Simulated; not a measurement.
# FeAgO2 (R-3m): a single-point run

Wanted: a converged single-point run for FeAgO2 (R-3m), and a check of what comes out. The structure is shown as the input types it.

Program: an electronic-structure code. Level of theory: DFT PBE, spin-orbit coupling, plane waves, PAW. These are calculated values, not measurements.

3 further runs of the same task are left out: 1 that didn't finish, 2 set aside as unsound or not needed. Runs told in other sessions of the task aren't counted.

**1. The starting structure**

The structure is trigonal, space group R-3m (No. 166). The conventional cell has a = 3.054 Å, b = 3.054 Å, c = 18.841 Å, α = 90.00°, β = 90.00°, γ = 120.00°. Fe (site symmetry -3m) has 6 O at 2.05 Å in its first shell of neighbours. Around Ag (site symmetry -3m) lie 2 O at 2.10 Å. O (site symmetry 3m) has 3 Fe at 2.05 Å and 1 Ag at 2.10 Å in its first shell of neighbours.

Coordinates:

```cif
data_structure
_symmetry_space_group_name_H-M 'P 1'
_symmetry_Int_Tables_number 1
_cell_length_a 6.5233
_cell_length_b 6.5233
_cell_length_c 6.5233
_cell_angle_alpha 27.079
_cell_angle_beta 27.079
_cell_angle_gamma 27.079
_cell_volume 50.74
loop_
_atom_site_label
_atom_site_type_symbol
_atom_site_fract_x
_atom_site_fract_y
_atom_site_fract_z
_atom_site_occupancy
Fe1 Fe 0.50000 0.50000 0.50000 1
Ag1 Ag 0.00000 0.00000 0.00000 1
O1 O 0.11122 0.11122 0.11122 1
O2 O 0.88878 0.88878 0.88878 1
```

**2. Input and run**

Input file input.yaml:

```yaml
crystal:
  lattice:
    - [1.52720452169, 0.8817319417056, 6.2803659494]
    - [-1.52720452169, 0.8817319417056, 6.2803659494]
    - [0.0, -1.763463883411, 6.2803659494]
  atoms:
    - { symbol: Fe, position: [0.5, 0.5, 0.5], spin: 5.0, spin_axis: [0.0, 0.0, 1.0] }
    - { symbol: Ag, position: [0.0, 0.0, 0.0] }
    - { symbol: O, position: [0.1112186055, 0.1112186055, 0.1112186055] }
    - { symbol: O, position: [0.8887813945, 0.8887813945, 0.8887813945] }
basis:
  ecutwfc: 420
  ecutrho_ratio: 4
kpoints:
  mp_grid: { grid: [1, 1, 1] }
hamiltonian:
  xc: pbe
scf:
  occupations: { method: gaussian, width: 0.05 }
  max_iter: 50
output:
  forces: true
  stress: true
magnetization:
  noncollinear: true
  spin_orbit: true
```

Started as:

```sh
$ dft run input.yaml --threads 4 --pin off --max-ram 7168MiB --backend cpu --events-out ev --progress --plain --runs-dir out
```

**Question.** How will this run end, and is anything wrong with its input?

The program finished normally, with warnings (stress scf threshold loose). It gives a pressure of -24 GPa and a largest force of 2.9 eV/Å, which is large.

In the input, kpoints.mp_grid.grid is [1, 1, 1]. Band dispersion is ignored when only one k-point is used.

Run again and compare: set kpoints.mp_grid.grid to [12, 12, 12].

Of two timed runs behind this (inputs of 4 atoms), the shorter took 3.2 s of wall time and the longer 3.6 min, on 4 threads of Arm Neoverse V2. The hosts were shared, so the times are rough. The program was a development build.
